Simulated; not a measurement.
# Te₂Rh: input and output

The input, for the program (plane waves, PAW):

```yaml
crystal:
  lattice:
    - [1.96590194, 3.40504221, 0.0]
    - [-1.96590194, 3.40504221, 5.44449789]
    - [3.93180388, 0.0, 5.44449789]
  atoms:
    - { symbol: Rh, position: [0.0, 0.0, 0.0], spin: 1.0 }
    - { symbol: Rh, position: [0.5, 0.5, 0.5], spin: 1.0 }
    - { symbol: Te, position: [0.375, 0.2917, 0.9583] }
    - { symbol: Te, position: [0.875, 0.7917, 0.4583] }
    - { symbol: Te, position: [0.125, 0.2083, 0.5417] }
    - { symbol: Te, position: [0.625, 0.7083, 0.0417] }
  symmetry: { detect: false, time_reversal: true }
kpoints:
  mp_grid: { grid: [5, 5, 5], shift: [0, 0, 0] }
  band_path:
    path:
      - [0.0, 0.0, 0.0]
      - [0.50000001, 1.0e-08, 0.5]
      - [0.66666668, 0.33333335, 0.33333333]
      - [0.0, 0.0, 0.0]
      - [0.0, 0.5, 0.5]
      - [0.50000001, 0.50000001, 1.0]
      - [0.66666668, 0.83333335, 0.83333333]
      - [0.0, 0.5, 0.5]
      - [0.50000001, 0.50000001, 1.0]
      - [0.50000001, 1.0e-08, 0.5]
      - [0.66666668, 0.83333335, 0.83333333]
    npoints: 6
magnetization:
  spin_polarized: true
scf:
  occupations: { method: fermi_dirac }
  lower_state_search: "off"
  max_iter: 200
hamiltonian:
  pseudopotentials: { kind: paw }
  xc: pbe
basis:
  ecutwfc: 420
  fft_grid_basis: typed
output:
  forces: true
  stress: true
  eigenvalues: true
  bader: true
  populations: true
  elf: true
  write_potential: true
  volumetric_format: npy
  dos:
    e_range: [-12, 8]
    de: 0.05
    projected: { site_lists: { Rh: [Rh], Te: [Te] } }
checkpoint:
  read: saved_state
```

The run starts from an earlier solution of this cell. The state carries no moments; the state need not be the lowest.

Parts of the output:

```
Pseudopotentials: kind: paw
Pseudopotential: Rh, paw, valence charge 17, recommended cutoff 420 eV (normal), Rh.paw
Pseudopotential: Te, paw, valence charge 16, recommended cutoff 420 eV (normal), Te.paw
Functional definition: PBE
  exchange = pbe_x(kappa = kappa, mu = beta*pi^2/3)
  correlation = pbe_c(beta = beta)
Crystal: 6 atoms, lattice volume = 145.781 Å³
Basis set: ecut = 420 eV, 2879 PW (Γ), exchange–correlation on 54×90×90 points (8 copies of the dense FFT grid, shifted against one another)
Bands: 60, of which v1, the nominal top of the filled ones, is band 49 counted from 1 (48 counted from 0)
Symmetry: 1 space group operations
k-points: 63 of 125 (time reversal used)
Initial density: read from a saved state, or passed on in memory by an earlier SCF of this step, an earlier step, the calling program or the single point that the run made first
Starting moments: Σ|m| = 2 μB on 2 of 6 sites; this step starts from the density that it was given
Functional: x = pbe(κ = 0.804, μ = 0.2195), c = pbe(β = 0.0667)
Magnetization: 0.0000 μB (49.0000 up, 49.0000 down)
Absolute magnetization: 0.0000 μB (∫|ρ↑−ρ↓|, with the PAW one-centre terms)
Spin contamination: 0.0000 ħ² per cell (⟨S²⟩ above its minimum at these occupations)
Per-site moments (μB) at R_I (Å): [(-2.551e-7, 1.0917), (-2.764e-7, 1.0917), (2.338e-7, 1.0917), (2.309e-7, 1.0917), (2.286e-7, 1.0917), (2.315e-7, 1.0917)]
Free energy (F): -40727.9206 eV
Harris-Foulkes:  -40727.9206 eV  (|F-HF|=8.06e-9)
Internal energy: -40727.8170 eV  (E = F + TS)
E sigma→0 (E₀):  -40727.8688 eV
Entropy (-TS):   -0.1037 eV (-17.278 meV/atom)
Fermi energy:    12.5719 eV
--- Forces (eV/Å), atoms counted from 1 ---
  atom   1  Rh     0.0000     0.0000     0.0000
  atom   2  Rh     0.0000     0.0000     0.0000
  atom   3  Te     0.0060    -0.0035     0.2625
  atom   4  Te     0.0060    -0.0035     0.2625
  atom   5  Te    -0.0060     0.0035    -0.2625
  atom   6  Te    -0.0060     0.0035    -0.2625
--- Stress (GPa, compression-positive) ---
        2.7254      -0.0221       0.0180
       -0.0221       2.6998      -0.0104
        0.0180      -0.0104       1.8539
  P = ⅓ Tr σ = 2.4264 GPa (24.264 kbar)
--- Löwdin populations: 6 sites ---
  site symbol       q [e]    m [muB]
     0     Rh     17.0273     0.0000
     1     Rh     17.0273     0.0000
     2     Te     15.8815     0.0000
     3     Te     15.8815     0.0000
     4     Te     15.8815     0.0000
     5     Te     15.8815     0.0000
  spilling = 0.0043 (of n_electrons = 98.0000)
--- Bader charges: 6 sites ---
  site symbol  charge [e]  shift [e]    m [muB]
     0     Rh     -0.2761     0.0024     0.0000
     1     Rh     -0.2761     0.0024     0.0000
     2     Te      0.1381     0.0012     0.0000
     3     Te      0.1381     0.0012     0.0000
     4     Te      0.1381     0.0012     0.0000
     5     Te      0.1381     0.0012     0.0000
```

Total energies depend on the potentials used, so only differences within one code and one set of settings carry meaning.

Origin: a database entry at a rescaled volume. Caveats: the k mesh is coarse if the cell is a metal.

Timing: the run behind this (6 atoms in its input) needed 3.6 min (wall time) on one thread (processor not recorded). The program was a development build.
